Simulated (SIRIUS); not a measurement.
# NiS (P6_3/mmc) in SIRIUS: reference runs, part 3 of 4

SIRIUS 7.12.0. Earlier steps stand in the parts before.

## (5) Equation of state, PBEsol, collinear spin, ferromagnetic start, 13.29 Å³/atom (volume scaled by 0.98)

The input, sirius.json:

```json
{
  "control": {
    "processing_unit": "cpu",
    "std_evp_solver_name": "lapack",
    "gen_evp_solver_name": "lapack",
    "verbosity": 2,
    "print_forces": false,
    "ortho_rf": true,
    "use_second_variation": true,
    "rmt_max": 3.0,
    "num_bands_to_print": 24,
    "save_wf": true
  },
  "parameters": {
    "electronic_structure_method": "full_potential_lapwlo",
    "xc_functionals": ["XC_GGA_X_PBE_SOL", "XC_GGA_C_PBE_SOL"],
    "core_relativity": "dirac",
    "valence_relativity": "iora",
    "num_fv_states": 49,
    "smearing": "fermi_dirac",
    "smearing_width": 0.0018374661,
    "pw_cutoff": 21,
    "gk_cutoff": 3.96,
    "lmax_apw": 10,
    "lmax_rho": 8,
    "lmax_pot": 8,
    "num_mag_dims": 1,
    "auto_rmt": 0,
    "ngridk": [9, 9, 5],
    "shiftk": [0, 0, 0],
    "num_dft_iter": 80,
    "energy_tol": 1e-07,
    "density_tol": 1e-05,
    "use_symmetry": true
  },
  "settings": {"tol_ne": 1e-10},
  "iterative_solver": {"type": "exact"},
  "mixer": {"type": "anderson", "beta": 0.4, "max_history": 8},
  "unit_cell": {
    "lattice_vectors": [[6.4288723326, 0.0, 0.0], [-3.2144361663, 5.5675667578, 0.0], [0.0, 0.0, 10.0234097097]],
    "atom_types": ["Ni", "S"],
    "atom_files": {"Ni": "Ni.json", "S": "S.json"},
    "atoms": {
      "Ni": [[0.0, 0.0, 0.5, 0.0, 0.0, 1.0], [0.0, 0.0, 0.0, 0.0, 0.0, 1.0]],
      "S": [[0.6666666667, 0.3333333333, 0.75, 0.0, 0.0, 0.0], [0.3333333333, 0.6666666667, 0.25, 0.0, 0.0, 0.0]]
    }
  }
}
```

The input, Ni.json:

```json
{
  "name": "nickel",
  "symbol": "Ni",
  "number": 28,
  "mass": 58.6934,
  "rmin": 1e-06,
  "rmt": 2.22,
  "nrmt": 800,
  "rinf": 14.89,
  "core": "1s2s2p",
  "valence": [
    {"basis": [{"enu": 0.09, "dme": 0, "n": 0, "auto": 0}, {"enu": 0.09, "dme": 1, "n": 0, "auto": 0}]},
    {"l": 0, "n": 1, "basis": [{"enu": 0.19, "dme": 0, "n": 0, "auto": 0}]},
    {"l": 1, "n": 2, "basis": [{"enu": 0.19, "dme": 0, "n": 0, "auto": 0}]},
    {"l": 2, "n": 3, "basis": [{"enu": 0.179, "dme": 0, "n": 0, "auto": 0}]},
    {"l": 3, "n": 4, "basis": [{"enu": 0.19, "dme": 0, "n": 0, "auto": 0}]}
  ],
  "lo": [
    {"l": 0, "basis": [{"enu": 0.19, "dme": 0, "n": 0, "auto": 0}, {"enu": 0.19, "dme": 1, "n": 0, "auto": 0}]},
    {
      "l": 0,
      "basis": [{"enu": -3.6466, "dme": 0, "n": 3, "auto": 1}, {"enu": -3.6466, "dme": 1, "n": 3, "auto": 1}]
    },
    {
      "l": 0,
      "basis": [{"enu": -3.6466, "dme": 1, "n": 3, "auto": 1}, {"enu": 0.19, "dme": 0, "n": 0, "auto": 0}]
    },
    {"l": 0, "basis": [{"enu": 0.19, "dme": 0, "n": 0, "auto": 0}, {"enu": 3.4365, "dme": 0, "n": 0, "auto": 0}]},
    {"l": 1, "basis": [{"enu": 0.19, "dme": 0, "n": 0, "auto": 0}, {"enu": 0.19, "dme": 1, "n": 0, "auto": 0}]},
    {
      "l": 1,
      "basis": [{"enu": -2.2109, "dme": 0, "n": 3, "auto": 1}, {"enu": -2.2109, "dme": 1, "n": 3, "auto": 1}]
    },
    {
      "l": 1,
      "basis": [{"enu": -2.2109, "dme": 1, "n": 3, "auto": 1}, {"enu": 0.19, "dme": 0, "n": 0, "auto": 0}]
    },
    {"l": 1, "basis": [{"enu": 0.19, "dme": 0, "n": 0, "auto": 0}, {"enu": 3.9235, "dme": 0, "n": 0, "auto": 0}]},
    {"l": 2, "basis": [{"enu": 0.179, "dme": 0, "n": 0, "auto": 0}, {"enu": 0.179, "dme": 1, "n": 0, "auto": 0}]},
    {"l": 2, "basis": [{"enu": 0.179, "dme": 1, "n": 0, "auto": 0}, {"enu": 0.179, "dme": 2, "n": 0, "auto": 0}]},
    {
      "l": 2,
      "basis": [{"enu": 0.179, "dme": 0, "n": 0, "auto": 0}, {"enu": 3.3444, "dme": 0, "n": 0, "auto": 0}]
    },
    {"l": 3, "basis": [{"enu": 0.19, "dme": 0, "n": 0, "auto": 0}, {"enu": 0.19, "dme": 1, "n": 0, "auto": 0}]},
    {"l": 3, "basis": [{"enu": 0.19, "dme": 0, "n": 0, "auto": 0}, {"enu": 3.7206, "dme": 0, "n": 0, "auto": 0}]}
  ],
  "free_atom": [... radial grid and density of the free atom, the start of the SCF ...]
}
```

The input, S.json:

```json
{
  "name": "sulphur",
  "symbol": "S",
  "number": 16,
  "mass": 32.065,
  "rmin": 1e-06,
  "rmt": 2.12,
  "nrmt": 800,
  "rinf": 13.52,
  "core": "1s",
  "valence": [
    {"basis": [{"enu": 0.09, "dme": 0, "n": 0, "auto": 0}, {"enu": 0.09, "dme": 1, "n": 0, "auto": 0}]},
    {"l": 0, "n": 1, "basis": [{"enu": 0.0534, "dme": 0, "n": 0, "auto": 0}]},
    {"l": 1, "n": 2, "basis": [{"enu": 0.19, "dme": 0, "n": 0, "auto": 0}]},
    {"l": 2, "n": 3, "basis": [{"enu": 0.19, "dme": 0, "n": 0, "auto": 0}]},
    {"l": 3, "n": 4, "basis": [{"enu": 0.19, "dme": 0, "n": 0, "auto": 0}]}
  ],
  "lo": [
    {
      "l": 0,
      "basis": [{"enu": 0.0534, "dme": 0, "n": 0, "auto": 0}, {"enu": 0.0534, "dme": 1, "n": 0, "auto": 0}]
    },
    {
      "l": 0,
      "basis": [{"enu": 0.0534, "dme": 1, "n": 0, "auto": 0}, {"enu": 0.0534, "dme": 2, "n": 0, "auto": 0}]
    },
    {
      "l": 0,
      "basis": [{"enu": -7.2863, "dme": 0, "n": 2, "auto": 1}, {"enu": -7.2863, "dme": 1, "n": 2, "auto": 1}]
    },
    {
      "l": 0,
      "basis": [{"enu": 0.0534, "dme": 0, "n": 0, "auto": 0}, {"enu": 2.7234, "dme": 0, "n": 0, "auto": 0}]
    },
    {"l": 1, "basis": [{"enu": 0.19, "dme": 0, "n": 0, "auto": 0}, {"enu": 0.19, "dme": 1, "n": 0, "auto": 0}]},
    {
      "l": 1,
      "basis": [{"enu": -5.2982, "dme": 0, "n": 2, "auto": 1}, {"enu": -5.2982, "dme": 1, "n": 2, "auto": 1}]
    },
    {
      "l": 1,
      "basis": [{"enu": -5.2982, "dme": 1, "n": 2, "auto": 1}, {"enu": 0.19, "dme": 0, "n": 0, "auto": 0}]
    },
    {"l": 1, "basis": [{"enu": 0.19, "dme": 0, "n": 0, "auto": 0}, {"enu": 4.284, "dme": 0, "n": 0, "auto": 0}]},
    {"l": 2, "basis": [{"enu": 0.19, "dme": 0, "n": 0, "auto": 0}, {"enu": 0.19, "dme": 1, "n": 0, "auto": 0}]},
    {"l": 2, "basis": [{"enu": 0.19, "dme": 1, "n": 0, "auto": 0}, {"enu": 0.19, "dme": 2, "n": 0, "auto": 0}]},
    {"l": 2, "basis": [{"enu": 0.19, "dme": 0, "n": 0, "auto": 0}, {"enu": 3.661, "dme": 0, "n": 0, "auto": 0}]},
    {"l": 3, "basis": [{"enu": 0.19, "dme": 0, "n": 0, "auto": 0}, {"enu": 0.19, "dme": 1, "n": 0, "auto": 0}]}
  ],
  "free_atom": [... radial grid and density of the free atom, the start of the SCF ...]
}
```

The input, sirius_start.json:

```json
{
  "control": {
    "processing_unit": "cpu",
    "std_evp_solver_name": "lapack",
    "gen_evp_solver_name": "lapack",
    "verbosity": 1,
    "print_forces": false,
    "ortho_rf": true,
    "use_second_variation": true,
    "rmt_max": 3.0,
    "num_bands_to_print": 24,
    "save_wf": false
  },
  "parameters": {
    "electronic_structure_method": "full_potential_lapwlo",
    "xc_functionals": ["XC_LDA_X", "XC_LDA_C_PW"],
    "core_relativity": "dirac",
    "valence_relativity": "iora",
    "num_fv_states": 49,
    "smearing": "fermi_dirac",
    "smearing_width": 0.0055123983,
    "pw_cutoff": 21,
    "gk_cutoff": 3.17,
    "lmax_apw": 10,
    "lmax_rho": 8,
    "lmax_pot": 8,
    "num_mag_dims": 1,
    "auto_rmt": 0,
    "ngridk": [4, 4, 2],
    "shiftk": [0, 0, 0],
    "num_dft_iter": 30,
    "energy_tol": 0.01,
    "density_tol": 0.05,
    "use_symmetry": true
  },
  "settings": {"tol_ne": 1e-10},
  "iterative_solver": {"type": "exact"},
  "mixer": {"type": "anderson", "beta": 0.4, "max_history": 8},
  "unit_cell": {
    "lattice_vectors": [[6.4288723326, 0.0, 0.0], [-3.2144361663, 5.5675667578, 0.0], [0.0, 0.0, 10.0234097097]],
    "atom_types": ["Ni", "S"],
    "atom_files": {"Ni": "Ni.json", "S": "S.json"},
    "atoms": {
      "Ni": [[0.0, 0.0, 0.5, 0.0, 0.0, 1.0], [0.0, 0.0, 0.0, 0.0, 0.0, 1.0]],
      "S": [[0.6666666667, 0.3333333333, 0.75, 0.0, 0.0, 0.0], [0.3333333333, 0.6666666667, 0.25, 0.0, 0.0, 0.0]]
    }
  }
}
```

Potentials or basis: all-electron FP-LAPW, apw+lo standard.

Launch:

```bash
$ OMP_NUM_THREADS=2 sirius.scf --input=sirius_start.json --output=start.json
$ OMP_NUM_THREADS=2 sirius.scf --input=sirius.json --output=output.json --task=1
```

The log of the run:

```text
[info] SIRIUS version : 7.12.0
[info] number of MPI ranks           : 1
[info] MPI grid                      : 1 1
[info] maximum number of OMP threads : 2
[fft] FFT context for density and potential
[fft] =====================================
[fft]   plane wave cutoff                     : 21
[fft]   grid size                             : 45 45 72   total : 145800
[fft]   grid limits                           : -22 22   -22 22   -35 36
[fft]   number of G-vectors within the cutoff : 56131
[fft]   number of G-shells                    : 2800
[fft] FFT context for coarse grid
[fft] =====================================
[fft]   plane wave cutoff                     : 7.92
[fft]   grid size                             : 20 20 30   total : 12000
[fft]   grid limits                           : -9 10   -9 10   -14 15
[fft]   number of G-vectors within the cutoff : 2959
[fft]   number of G-shells                    : 194
[unit cell] lattice vectors
[unit cell]   a1 :       6.4288723326      0.0000000000      0.0000000000
[unit cell]   a2 :      -3.2144361663      5.5675667578      0.0000000000
[unit cell]   a3 :       0.0000000000      0.0000000000     10.0234097097
[unit cell] reciprocal lattice vectors
[unit cell]   b1 :       0.9773386345      0.5642667237     -0.0000000000
[unit cell]   b2 :       0.0000000000      1.1285334475      0.0000000000
[unit cell]   b3 :       0.0000000000     -0.0000000000      0.6268510905
[unit cell] unit cell volume :       358.76966675 [a.u.^3]
[unit cell] 1/sqrt(omega)    :         0.05279492
[unit cell] MT volume        :       171.48216786 (47.80%)
[unit cell] IT volume        :       187.28749889 (52.20%)
[... 395 lines left out ...]
[diagonalize] ik:   34   -7.295494   -7.295494   -5.277150   -5.277150   -5.277150   -5.277150   -5.276949   -5.276948   -3.506376   -3.506321   -2.057174   -2.057034   -2.056982   -2.056968   -2.056917   -2.056495   -0.212932   -0.207914    0.023077    0.034140    0.075144    0.089878    0.124134    0.125459
[diagonalize]            -7.295195   -7.295195   -5.276723   -5.276723   -5.276723   -5.276723   -5.276696   -5.276696   -3.500030   -3.499974   -2.050986   -2.050932   -2.050919   -2.050867   -2.050699   -2.050014   -0.211521   -0.206460    0.024367    0.035434    0.076634    0.091691    0.127422    0.129140
[diagonalize] ik:   35   -7.295494   -7.295494   -5.277150   -5.277150   -5.277150   -5.277150   -5.276949   -5.276949   -3.506376   -3.506321   -2.057174   -2.057012   -2.057012   -2.056946   -2.056946   -2.056495   -0.206746   -0.206746    0.040455    0.043797    0.043797    0.071015    0.123383    0.123383
[diagonalize]            -7.295195   -7.295195   -5.276723   -5.276723   -5.276723   -5.276723   -5.276696   -5.276696   -3.500029   -3.499974   -2.050963   -2.050963   -2.050897   -2.050897   -2.050699   -2.050015   -0.205299   -0.205299    0.041690    0.045194    0.045194    0.072251    0.127109    0.127109
[generate_core_charge_density] atom class : 0
[generate_core_charge_density]   n,l,k : 1 0 1  energy :        -300.89040684
[generate_core_charge_density]   n,l,k : 2 0 1  energy :         -35.46552300
[generate_core_charge_density]   n,l,k : 2 1 1  energy :         -30.87516930
[generate_core_charge_density]   n,l,k : 2 1 2  energy :         -30.23335721
[generate_core_charge_density] atom class : 1
[generate_core_charge_density]   n,l,k : 1 0 1  energy :         -87.80030110
[... 39 lines left out ...]
[find] valence_eval_sum               :    -126.70226889
[find] core_eval_sum                  :   -2061.66610470
[find] kinetic energy                 :    3886.56055705
[find] enuc                           :   -4625.06864740
[find] <rho|V^{XC}>                   :    -228.63479060
[find] <rho|E^{XC}>                   :    -174.64373729
[find] <mag|B^{XC}>                   :      -0.00000000
[find] <rho|V^{H}>                    :   -5846.29414003
[find] smearing (-TS)                 :      -0.00083724
[find] SCF correction                 :      -0.00001586
[find] Total energy                   :   -3836.29891352 (Ha),   -7672.59782704 (Ry)
[find] Free energy (E-TS)             :   -3836.29975076 (Ha),   -7672.59950152 (Ry)
[find] band gap (eV)                  :       0.00000000
[find] Efermi                         :       0.29544171
[find] iteration : 9, RMS (target) : 8.2805e-06 (1.0000e-05) , energy difference (target) : -4.1010e-08 (1.0000e-07)
[find] converged after 10 SCF iterations!
[find] Charges and magnetic moments
[find] --------------------------------------------------------------------------------
[find] atom      charge    core leakage                 moment                |moment|
[find] --------------------------------------------------------------------------------
[find]    0   26.912207    5.329463e-13  [  0.00000,   0.00000,   0.00000]    0.000001
[find]    1   26.912207    5.329463e-13  [  0.00000,   0.00000,   0.00000]    0.000001
[find]    2   14.286287    0.000000e+00  [  0.00000,   0.00000,  -0.00001]    0.000009
[find]    3   14.286287    0.000000e+00  [  0.00000,   0.00000,  -0.00001]    0.000009
[find] total core leakage    : 1.06589261e-12
[find] interstitial charge   : 5.603011
[find] interstitial moment   : [  0.00000,   0.00000,  -0.00000], magnitude : 0.000001
[find] total charge          : 87.999999
[find] total moment          : [  0.00000,   0.00000,  -0.00002], magnitude : 0.000016
[find] Energy
[find] --------------------------------------------------------------------------------
[find] valence_eval_sum               :    -126.70226889
[find] core_eval_sum                  :   -2061.66610470
[find] kinetic energy                 :    3886.56055705
[find] enuc                           :   -4625.06864740
[find] <rho|V^{XC}>                   :    -228.63479060
[find] <rho|E^{XC}>                   :    -174.64373729
[find] <mag|B^{XC}>                   :      -0.00000000
[find] <rho|V^{H}>                    :   -5846.29414003
[find] smearing (-TS)                 :      -0.00083724
[find] SCF correction                 :      -0.00001586
[find] Total energy                   :   -3836.29891352 (Ha),   -7672.59782704 (Ry)
[find] Free energy (E-TS)             :   -3836.29975076 (Ha),   -7672.59950152 (Ry)
[find] band gap (eV)                  :       0.00000000
[find] Efermi                         :       0.29544171
```

It took 2.2 min on 2 threads of Arm Neoverse V2, shared host; peak memory 1 GiB.

What came out:

```
Free energy                                       : -104391.0343 eV
Band gap on the k mesh                            : none (metal or under the smearing width)
Net moment                                        : 0.00 μB per cell
All electrons inside the program's atomic spheres : Ni 26.91; S 14.29 (radii Ni 2.22, S 2.12 bohr)
```

(Continued in part 4 of 4.)
